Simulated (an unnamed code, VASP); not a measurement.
## TaC in VASP and in the unnamed code

Contents of INCAR:

```
PREC = Accurate ; ENCUT = 520
EDIFF = 1E-7 ; ISMEAR = -1
SIGMA = 0.05 ; LREAL = F
LASPH = T ; NELM = 80
ALGO = Normal ; ISIF = 2
LWAVE = F ; LCHARG = F
GGA = PS ; NBANDS = 14
```

Contents of KPOINTS:

```
Automatic mesh
0
Gamma
  10 10 10
```

POSCAR

```
TaC
1.0
    0.0000000000      2.2230000000      2.2230000000
    2.2230000000      0.0000000000      2.2230000000
    2.2230000000      2.2230000000      0.0000000000
Ta C
1 1
Direct
    0.0000000000      0.0000000000      0.0000000000
    0.5000000000      0.5000000000      0.5000000000
```

input.yaml

```yaml
crystal:
  lattice:
    - [0.0, 2.223, 2.223]
    - [2.223, 0.0, 2.223]
    - [2.223, 2.223, 0.0]
  atoms:
    - { symbol: Ta, position: [0.0, 0.0, 0.0] }
    - { symbol: C, position: [0.5, 0.5, 0.5] }
hamiltonian:
  xc: pbesol
  pseudopotentials: { kind: paw }
kpoints:
  mp_grid: { grid: [10, 10, 10] }
  band_path:
    path:
      - [[0.0, 0.0, 0.0], [0.5, 0.0, 0.5], [0.5, 0.25, 0.75], [0.375, 0.375, 0.75], [0.0, 0.0, 0.0], [0.5, 0.5, 0.5], [0.625, 0.25, 0.625], [0.5, 0.25, 0.75], [0.5, 0.5, 0.5], [0.375, 0.375, 0.75]]
      - [[0.625, 0.25, 0.625], [0.5, 0.0, 0.5]]
    npoints: 14
scf:
  occupations: { method: fermi_dirac, width: 0.05 }
  n_extra_bands: 6
output:
  forces: true
  stress: true
  eigenvalues: true
  fatbands: false
```

Alike in both runs: functional PBEsol; k mesh 10 × 10 × 10; occupations fermi-dirac, width 0.05 eV; no spin polarisation.

|  | VASP | unnamed code |
| --- | --- | --- |
| version | VASP 6.6.1 | unnamed code |
| potentials or method | VASP PAW PBE potentials, release 64 (Ta_pv, C) | unnamed-code PAW |
| plane-wave cutoff (eV) | 520 | 420 |
| valence electrons in the cell | 15 | 17 |
| task | single point | band structure |

|  | VASP | unnamed code | unnamed code less VASP |
| --- | --- | --- | --- |
| gap on the k mesh at the Fermi level (eV) | none | none | - |
| pressure (GPa) | -0.7 | -1.5 | -0.84 |

A gap of «none» marks a metal or a gap that the smearing closes. The two sets of potentials don't hold the same shells in valence.

Caveats: the PAW data sets were made with another functional, which shifts forces and pressure a little (VASP); the pressure holds a Pulay correction of +0.3 GPa for the finite cutoff (unnamed code); spin-orbit coupling is left out, which moves the levels of the heavy elements (unnamed code); the PAW data sets come from PBE, with cores solved anew for the run's functional, which leaves a small shift of forces and pressure (unnamed code). The runs have no spin-orbit coupling, so splittings on Ta are missing.

Time and hardware:

- unnamed code: 1.4 s of wall time on 2 threads of an Arm Neoverse V1, started by `dft run input.yaml --threads 2 --pin off --max-ram 5632MiB --backend cpu --events-out ev --progress --plain --runs-dir out`.

Each run was timed once on a host shared with other jobs, which can slow it. A time includes anything else that the run computed. The unnamed code was a development build.
